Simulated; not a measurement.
## Which metal conducts best in a thin wire?

Plane-wave DFT, PBE, scalar-relativistic PAW potentials, cutoff 420 eV, no spin-orbit coupling; no spin polarisation. Relaxed crystals; Boltzmann transport at 300 K with one relaxation time τ for all states, on bands interpolated from the mesh shown (Fermi–Dirac smearing 0.15 eV in the self-consistent run).

| metal | k mesh | σ/τ xx, yy, zz (10²⁰ Ω⁻¹ m⁻¹ s⁻¹) | N(E_F) (states eV⁻¹ nm⁻³, both spins) |
| --- | --- | --- | --- |
| Sn (I4/mmm) | 20×20×20 | 23.38, 23.38, 22.59 | 19.3 |
| Ta (Im-3m) | 20×20×20 | 15.45, 15.45, 15.45 | 71.6 |
| Rh (Fm-3m) | 20×20×20 | 19.71, 19.71, 19.71 | 95.1 |
| Ru (P6_3/mmc) | 18×18×10 | 14.09, 14.09, 17.66 | 60.1 |
| TaRu (Pm-3m) | 14×14×14 | 7.86, 7.86, 7.86 | 114.2 |

Q: Get the Fermi velocity and ρλ of each, along its best-conducting axis, without knowing τ.

A: The trace of σ/τ is e²N(E_F)⟨v²⟩, which gives the root mean square velocity. With ρ = 1/((σ/τ)τ) and λ = vτ the time drops out: ρλ = v/(σ/τ).
| metal | v (10⁵ m/s) | ρλ (10⁻¹⁶ Ω m²) |
| --- | --- | --- |
| Rh (Fm-3m) | 6.23 | 3.2 |
| Ru (P6_3/mmc) | 6.90 | 3.9 |
| Ta (Im-3m) | 6.35 | 4.1 |
| TaRu (Pm-3m) | 3.59 | 4.6 |
| Sn (I4/mmm) | 14.97 | 6.4 |

ρλ measures the inverse of the Fermi surface's area in k space (1/(ρλ) = e²S_F/(12π³ħ) for an isotropic metal), not the velocity: slow d electrons on a large surface can match fast s electrons. Copper's value in the literature is about 6.7×10⁻¹⁶ Ω m².

Q: How much resistivity do surfaces and grain boundaries add in a square wire 10 nm wide, with diffuse surfaces, grains as wide as the wire and a reflection coefficient of 0.3?

A: In the common approximations to Fuchs–Sondheimer and Mayadas–Shatzkes, Δρ = ρλ [3(1 − p)/(4d) + 3R/(2D(1 − R))], with specularity p = 0, R = 0.3, and width d and grain size D both 10 nm, so Δρ = ρλ × 1.39×10⁸ m⁻¹: Rh (Fm-3m) 4.4 μΩ cm, Ru (P6_3/mmc) 5.4 μΩ cm, Ta (Im-3m) 5.7 μΩ cm, TaRu (Pm-3m) 6.4 μΩ cm, Sn (I4/mmm) 8.9 μΩ cm. The rise is smallest in Rh (Fm-3m). The wire's resistivity is this plus the bulk value, which needs phonon and disorder scattering and wasn't computed, so a small ρλ is needed but not enough: a wire metal must also be stable, stay ordered and resist electromigration and oxidation. One τ for all states gives, as a rule, a lower ρλ than one λ would, by some tens of per cent where velocities vary over the Fermi surface, which flatters d metals against copper, and the values hang on the mesh; the best axis of an anisotropic metal needs oriented grains, and the mean velocity understates λ along it.

Spin-orbit coupling, left out, matters for the members with heavy elements.

Cost: about 17 core-minutes for the runs cited, on Intel Xeon Platinum 8175M (Skylake/Cascade Lake), AMD EPYC 7R43 (Zen 3), Intel Xeon 6975P-C (Granite Rapids) and other processors (shared hosts).